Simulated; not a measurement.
**TlI: convergence with n extra bands**

Crystal: TlI.

```xyz
2
Lattice="4.1980 0.0000 0.0000 0.0000 4.1980 0.0000 0.0000 0.0000 4.1980" Properties=species:S:1:pos:R:3 pbc="T T T"
Tl   -0.0042   -0.0281    0.0252
I     2.0945    2.1189    2.0769
```

The cell isn't the ideal one: atoms moved at random, drawn with an rms of 0.05 Å.

| Quantity | Value |
| --- | --- |
| Program | unnamed code |
| Task | convergence study |
| Functional | PBE |
| Potentials or basis | built-in PAW |
| Cutoff | 420 eV (not typed: the program's choice for these potentials) |
| k mesh | 5 × 5 × 5 |
| Occupations | gaussian, width 0.1 eV |
| Spin | no spin polarisation |

These are the settings of the first run; the series varies n extra bands, with any setting tied to it.

Hardware: 2 threads of Intel(R) Xeon(R) Processor @ 2.50GHz (Skylake/Cascade Lake) (shared host).

```tsv
n extra bands	energy less the tightest run, at zero smearing (meV/atom)	SCF cycles	CPU time (s)	peak memory (GiB)
1	0.00	6	12	0.41
2	0.00	6	12	0.42
4	0.00	6	11	0.42
8	0.00	6	13	0.44
16	0.00	6	15	0.47
32	0.00	6	22	0.53
```

Against the tightest run, the energy stays within 1 meV/atom from 1 on. The tightest run that finished is the yardstick and may itself not be fully converged.
